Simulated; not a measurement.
# NbC: equation of state, part 2 of 2

Aim: scale the cell of NbC up and down at fixed shape and fractional positions, and get the equilibrium volume and bulk modulus with LAPW, PAW and all-electron datasets made for the crystal.

DFT PBEsol; a database cell (COD). «Crystal datasets» are all-electron PAW datasets made for this crystal.

## (7) Volume × 1.03, LAPW

File input.yaml:

```yaml
crystal:
  lattice:
    - [0.0, 2.2217835949, 2.2217835949]
    - [2.2217835949, 0.0, 2.2217835949]
    - [2.2217835949, 2.2217835949, 0.0]
  atoms:
    - { symbol: Nb, position: [0.0, 0.0, 0.0] }
    - { symbol: C, position: [0.5, 0.5, 0.5] }
kpoints:
  mp_grid: { grid: [14, 14, 14] }
scf:
  occupations: { method: fermi_dirac, width: 0.08 }
hamiltonian:
  xc: pbesol
  pseudopotentials: { kind: all_electron, lapw: { basis_error: 0.00025 } }
output:
  forces: true
  stress: true
  eigenvalues: true
```

The run is started by

```
dft run input.yaml --threads 1 --pin off --max-ram 3072MiB --backend cpu --events-out ev --progress --plain --runs-dir out
```

Output (excerpt; [...] marks lines left out):

```text
LAPW: plane waves up to 9.427 Å⁻¹, error target 2.5e-4 eV per atom; small_component_spin mean_spin; C in spheres of 0.984 Å, 6 of its electrons in bands, Dirac shells []; Nb in spheres of 1.238 Å, 31 of its electrons in bands, Dirac shells []
[...]
Pseudopotentials: kind: all_electron
Pseudopotential: Nb, LAPW, valence charge 31, Koelling and Harmon's equation, gaussian nucleus
Pseudopotential: C, LAPW, valence charge 6, Koelling and Harmon's equation, gaussian nucleus
Functional definition: PBEsol
[...]
Crystal: 2 atoms, lattice volume = 21.935 Å³
Basis set: ecut = 338.5664706397386 eV, 331 PW (Γ), exchange–correlation at level 2
Bands: 23, of which v1, the nominal top of the filled ones, is band 19 counted from 1 (18 counted from 0)
Symmetry: 48 space group operations
Space group: Fm-3m (ITA 225), of the structure as read, at distance tolerance 2.8e-5 Å
k-points: 104 of 2744
[...]
SCF iter   1: F=—  HF=-104926.364028 eV  |F-HF|=—  |Δ(HF+E_count)|=         —  Δρ=1.77e-1  dr2=8.88e0  ethr=2.40e-2  ⟨swp⟩=2.0  Hψ=15245  notcnv=0
[...]
the basis was enlarged: its passes take 245.8 KiB over the memory plan, 1 of 1 planned eigensolver slots
[...]
SCF iter  10: F=-104922.776745 eV  HF=-104922.776745 eV  |F-HF|=4.48e-9  |Δ(HF+E_count)|=   5.76e-8  Δρ=6.42e-6  dr2=9.95e-9  ethr=6.13e-10  ⟨swp⟩=2.0  Hψ=7794  notcnv=0
[...]
SCF converged after 10 iterations
Free energy (F): -104922.776745 eV
[...]
E sigma→0 (E₀):  -104922.769584 eV
Entropy (-TS):   -0.014322 eV (-7.161 meV/atom)
Fermi energy:    20.932858 eV
[...]
--- Forces (eV/Å), atoms counted from 1 ---
  atom   1  Nb    -0.00000000     0.00000000    -0.00000000
  atom   2  C      0.00000000    -0.00000000    -0.00000000
[...]
--- Stress (GPa, compression-positive) ---
        1.369404       0.000000       0.000000
        0.000000       1.369404       0.000000
        0.000000       0.000000       1.369404
  P = ⅓ Tr σ = 1.3694 GPa (13.694 kbar)
--- Band table (eV; the first three rows and the last of 104) ---
[...]
```

It took 23 s on 1 thread of Arm Neoverse V2, shared host; peak memory 0.51 GiB.

Read from it: pressure 1.37 GPa; no gap.

## (8) Volume × 1.03, PAW

Edit input.yaml of step 7 so:

```diff
@@ -14,3 +14,3 @@
   xc: pbesol
-  pseudopotentials: { kind: all_electron, lapw: { basis_error: 0.00025 } }
+  pseudopotentials: { kind: paw }
 output:
@@ -19 +19,2 @@
   eigenvalues: true
+  efg: { contact_densities: true }
```

The run is started by

```
dft run input.yaml --threads 1 --pin off --max-ram 3072MiB --backend cpu --events-out ev --progress --plain --runs-dir out
```

Output (excerpt; [...] marks lines left out):

```text
Nb: output.efg is read without spin–orbit coupling, which moves field gradients at and beside such atoms by some per cent and up to a factor of two; PAW files take it under magnetization.noncollinear and magnetization.spin_orbit
[...]
Pseudopotentials: kind: paw
Pseudopotential: Nb, paw, valence charge 13, recommended cutoff 420 eV (normal)
Pseudopotential: C, paw, valence charge 4, recommended cutoff 420 eV (normal)
Functional definition: PBEsol
[...]
Crystal: 2 atoms, lattice volume = 21.935 Å³
Basis set: ecut = 420 eV, 411 PW (Γ), exchange–correlation on 48×48×48 points (8 copies of the dense FFT grid, shifted against one another)
Bands: 13, of which v1, the nominal top of the filled ones, is band 9 counted from 1 (8 counted from 0)
Symmetry: 48 space group operations
Space group: Fm-3m (ITA 225), of the structure as read, at distance tolerance 2.8e-5 Å
k-points: 104 of 2744
[...]
  atom   1  Nb    -0.00000000     0.00000000     0.00000000
  atom   2  C      0.00000000    -0.00000000    -0.00000000
[...]
--- Stress (GPa, compression-positive) ---
        1.416317       0.000000       0.000000
        0.000000       1.416317       0.000000
        0.000000       0.000000       1.416317
  P = ⅓ Tr σ = 1.4163 GPa (14.163 kbar)
--- PAW observables at the nuclei: V_zz in 10²¹ V/m², potentials from the cell's mean, atoms counted from 1 ---
  atom   1  Nb V_zz =    +0.000000   η = 0.0000   by run symmetry: forbidden
            electrostatic potential = -6144.795865 V   contact ρ = 540032.833465 e/Å³
  atom   2  C  V_zz =    -0.000000   η = 0.0000   by run symmetry: forbidden
            electrostatic potential = -426.612636 V   contact ρ = 862.128561 e/Å³
--- Band table (eV; the first three rows and the last of 104) ---
  k-point 0: bands = ["-36.5312", "-12.2691", "-12.2691", "-12.2691", "5.5366", "17.6824", "17.6824", "17.6824", "18.8200", "18.8200", "18.8200", "19.4097", "19.4097", "26.8650", "28.9065", "41.5839", "41.5839"]
[...]
```

Wall time 3.2 s (1 thread of Arm Neoverse V2, shared host); peak memory 0.34 GiB.

In short: pressure 1.42 GPa; no gap.

## (9) Volume × 1.06, LAPW

File input.yaml:

```yaml
crystal:
  lattice:
    - [0.0, 2.2431482093, 2.2431482093]
    - [2.2431482093, 0.0, 2.2431482093]
    - [2.2431482093, 2.2431482093, 0.0]
  atoms:
    - { symbol: Nb, position: [0.0, 0.0, 0.0] }
    - { symbol: C, position: [0.5, 0.5, 0.5] }
kpoints:
  mp_grid: { grid: [14, 14, 14] }
scf:
  occupations: { method: fermi_dirac, width: 0.08 }
hamiltonian:
  xc: pbesol
  pseudopotentials: { kind: all_electron, lapw: { basis_error: 0.00025 } }
output:
  forces: true
  stress: true
  eigenvalues: true
```

The run is started by

```
dft run input.yaml --threads 1 --pin off --max-ram 3072MiB --backend cpu --events-out ev --progress --plain --runs-dir out
```

Output (excerpt; [...] marks lines left out):

```text
LAPW: plane waves up to 9.341 Å⁻¹, error target 2.5e-4 eV per atom; small_component_spin mean_spin; C in spheres of 0.994 Å, 6 of its electrons in bands, Dirac shells []; Nb in spheres of 1.250 Å, 31 of its electrons in bands, Dirac shells []
[...]
Pseudopotentials: kind: all_electron
Pseudopotential: Nb, LAPW, valence charge 31, Koelling and Harmon's equation, gaussian nucleus
Pseudopotential: C, LAPW, valence charge 6, Koelling and Harmon's equation, gaussian nucleus
Functional definition: PBEsol
[...]
Crystal: 2 atoms, lattice volume = 22.574 Å³
Basis set: ecut = 332.4504960484282 eV, 331 PW (Γ), exchange–correlation at level 2
Bands: 23, of which v1, the nominal top of the filled ones, is band 19 counted from 1 (18 counted from 0)
Symmetry: 48 space group operations
Space group: Fm-3m (ITA 225), of the structure as read, at distance tolerance 2.8e-5 Å
k-points: 104 of 2744
[...]
SCF iter   1: F=—  HF=-104926.370963 eV  |F-HF|=—  |Δ(HF+E_count)|=         —  Δρ=1.73e-1  dr2=8.93e0  ethr=2.42e-2  ⟨swp⟩=2.0  Hψ=15215  notcnv=0
[...]
the basis was enlarged: its passes take 245.8 KiB over the memory plan, 1 of 1 planned eigensolver slots
[...]
SCF iter  10: F=-104922.764210 eV  HF=-104922.764210 eV  |F-HF|=3.62e-9  |Δ(HF+E_count)|=   6.36e-8  Δρ=6.50e-6  dr2=1.08e-8  ethr=7.69e-10  ⟨swp⟩=2.0  Hψ=7796  notcnv=0
[...]
SCF converged after 10 iterations
Free energy (F): -104922.764210 eV
[...]
E sigma→0 (E₀):  -104922.756801 eV
Entropy (-TS):   -0.014820 eV (-7.410 meV/atom)
Fermi energy:    20.274641 eV
[...]
--- Forces (eV/Å), atoms counted from 1 ---
  atom   1  Nb    -0.00000000    -0.00000000     0.00000000
  atom   2  C      0.00000000    -0.00000000    -0.00000000
[...]
--- Stress (GPa, compression-positive) ---
       -7.433366       0.000000       0.000000
        0.000000      -7.433366       0.000000
        0.000000       0.000000      -7.433366
  P = ⅓ Tr σ = -7.4334 GPa (-74.334 kbar)
--- Band table (eV; the first three rows and the last of 104) ---
[...]
```

Wall time 23 s (1 thread of Arm Neoverse V2, shared host); peak memory 0.5 GiB.

Result: pressure -7.43 GPa; no gap.

## (10) Volume × 1.06, PAW

Edit input.yaml of step 9 so:

```diff
@@ -14,3 +14,3 @@
   xc: pbesol
-  pseudopotentials: { kind: all_electron, lapw: { basis_error: 0.00025 } }
+  pseudopotentials: { kind: paw }
 output:
@@ -19 +19,6 @@
   eigenvalues: true
+  efg: { contact_densities: true }
+  write_density: true
+  write_potential: true
+  elf: true
+  volumetric_format: npy
```

The run is started by

```
dft run input.yaml --threads 1 --pin off --max-ram 3072MiB --backend cpu --events-out ev --progress --plain --runs-dir out
```

Output (excerpt; [...] marks lines left out):

```text
Nb: output.efg is read without spin–orbit coupling, which moves field gradients at and beside such atoms by some per cent and up to a factor of two; PAW files take it under magnetization.noncollinear and magnetization.spin_orbit
[...]
Pseudopotentials: kind: paw
Pseudopotential: Nb, paw, valence charge 13, recommended cutoff 420 eV (normal)
Pseudopotential: C, paw, valence charge 4, recommended cutoff 420 eV (normal)
Functional definition: PBEsol
[...]
Crystal: 2 atoms, lattice volume = 22.574 Å³
Basis set: ecut = 420 eV, 459 PW (Γ), exchange–correlation on 48×48×48 points (8 copies of the dense FFT grid, shifted against one another)
Bands: 13, of which v1, the nominal top of the filled ones, is band 9 counted from 1 (8 counted from 0)
Symmetry: 48 space group operations
Space group: Fm-3m (ITA 225), of the structure as read, at distance tolerance 2.8e-5 Å
k-points: 104 of 2744
[...]
  atom   1  Nb    -0.00000000    -0.00000000    -0.00000000
  atom   2  C      0.00000000    -0.00000000     0.00000000
[...]
--- Stress (GPa, compression-positive) ---
       -7.396129       0.000000       0.000000
        0.000000      -7.396129       0.000000
        0.000000      -0.000000      -7.396129
  P = ⅓ Tr σ = -7.3961 GPa (-73.961 kbar)
--- PAW observables at the nuclei: V_zz in 10²¹ V/m², potentials from the cell's mean, atoms counted from 1 ---
  atom   1  Nb V_zz =    -0.000000   η = 0.0000   by run symmetry: forbidden
            electrostatic potential = -6143.983628 V   contact ρ = 540031.890761 e/Å³
  atom   2  C  V_zz =    +0.000000   η = 0.0000   by run symmetry: forbidden
            electrostatic potential = -425.857761 V   contact ρ = 862.103038 e/Å³
--- Band table (eV; the first three rows and the last of 104) ---
  k-point 0: bands = ["-37.1844", "-12.9434", "-12.9434", "-12.9434", "5.0841", "17.1301", "17.1301", "17.1301", "18.2400", "18.2400", "18.2400", "18.7821", "18.7821", "25.9251", "28.3037", "40.4738", "40.4738"]
[...]
```

It took 3.9 s on 1 thread of Arm Neoverse V2, shared host; peak memory 0.35 GiB.

In short: pressure -7.40 GPa; no gap.

## (11) Volume × 1.06, crystal datasets

Edit input.yaml of step 10 so:

```diff
@@ -14,3 +14,3 @@
   xc: pbesol
-  pseudopotentials: { kind: paw }
+  pseudopotentials: { kind: all_electron, datasets: crystal }
 output:
@@ -20,5 +20 @@
   efg: { contact_densities: true }
-  write_density: true
-  write_potential: true
-  elf: true
-  volumetric_format: npy
```

The run is started by

```
dft run input.yaml --threads 1 --pin off --max-ram 3072MiB --backend cpu --events-out ev --progress --plain --runs-dir out
```

Output (excerpt; [...] marks lines left out):

```text
[...]
band count auto-derived: 15 (N_el = 17.0; filled up to band 9; 13 by the electrons, moments and atoms)
Nb: output.efg is read without spin–orbit coupling, which moves field gradients at and beside such atoms by some per cent and up to a factor of two; PAW files take it under magnetization.noncollinear and magnetization.spin_orbit
[...]
Pseudopotentials: kind: all_electron
Pseudopotential: Nb, paw, valence charge 13, recommended cutoff 320 eV (normal), Koelling and Harmon's equation, gaussian nucleus
Pseudopotential: C, paw, valence charge 4, recommended cutoff 320 eV (normal), Koelling and Harmon's equation, gaussian nucleus
Functional definition: PBEsol
[...]
Crystal: 2 atoms, lattice volume = 22.574 Å³
Basis set: ecut = 320 eV, 283 PW (Γ), exchange–correlation on 40×40×40 points (8 copies of the dense FFT grid, shifted against one another)
[...]
--- Forces (eV/Å), atoms counted from 1 ---
  atom   1  Nb    -0.00000000     0.00000000     0.00000000
  atom   2  C      0.00000000    -0.00000000     0.00000000
[...]
--- Stress (GPa, compression-positive) ---
       -7.434438      -0.000000       0.000000
       -0.000000      -7.434438       0.000000
       -0.000000       0.000000      -7.434438
  P = ⅓ Tr σ = -7.4344 GPa (-74.344 kbar)
--- PAW observables at the nuclei: V_zz in 10²¹ V/m², potentials from the cell's mean, atoms counted from 1 ---
  atom   1  Nb V_zz =    +0.000000   η = 0.0000   by run symmetry: forbidden
            electrostatic potential = -6142.175173 V   contact ρ = 540086.751423 e/Å³
  atom   2  C  V_zz =    +0.000000   η = 0.0000   by run symmetry: forbidden
            electrostatic potential = -425.095222 V   contact ρ = 862.251041 e/Å³
--- Band table (eV; the first three rows and the last of 104) ---
  k-point 0: bands = ["-35.3873", "-11.1427", "-11.1427", "-11.1427", "6.8813", "18.9265", "18.9265", "18.9265", "20.0362", "20.0362", "20.0362", "20.5767", "20.5767", "27.7340"]
[...]
```

Run time: 7.9 s. Hardware: 1 thread of Arm Neoverse V2, shared host; peak memory 0.47 GiB.

Result: pressure -7.43 GPa; no gap.

## (12) All volumes together

The rows at scale 1 come from earlier runs of the unscaled cell with the same settings.

| method | volume (Å³/atom) | F above the lowest (meV/atom) | pressure (GPa) |
| --- | --- | --- | --- |
| LAPW | 10.014 | 106.5 | 37.12 |
| LAPW | 10.329 | 47.4 | 23.51 |
| LAPW | 10.648 | 12.7 | 11.61 |
| LAPW | 10.967 | 0.0 | 1.37 |
| LAPW | 11.287 | 6.3 | -7.43 |
| PAW | 10.014 | 106.8 | 37.19 |
| PAW | 10.329 | 47.6 | 23.58 |
| PAW | 10.648 | 12.8 | 11.66 |
| PAW | 10.967 | 0.0 | 1.42 |
| PAW | 11.287 | 6.2 | -7.40 |
| crystal datasets | 10.014 | – | 37.13 |
| crystal datasets | 10.648 | – | 11.61 |
| crystal datasets | 11.287 | – | -7.43 |

## (13) Summary of results

The summary covers parts 1 to 2.

| quantity | value |
| --- | --- |
| equilibrium volume (LAPW) | 11.014 Å³/atom |
| bulk modulus (LAPW) | 320 GPa |
| its pressure derivative (LAPW) | 4.2 |
| equilibrium volume (PAW) | 11.016 Å³/atom |
| bulk modulus (PAW) | 320 GPa |
| its pressure derivative (PAW) | 4.2 |

What this shows: By LAPW, the pressure vanishes at 11.01 Å³/atom (+3.4 % from the starting cell) and the bulk modulus there is 320 GPa (Birch-Murnaghan, third order). PAW's volume lies +0.01 % and its modulus less than 0.1 % from LAPW's. No thermal or zero-point expansion is included.
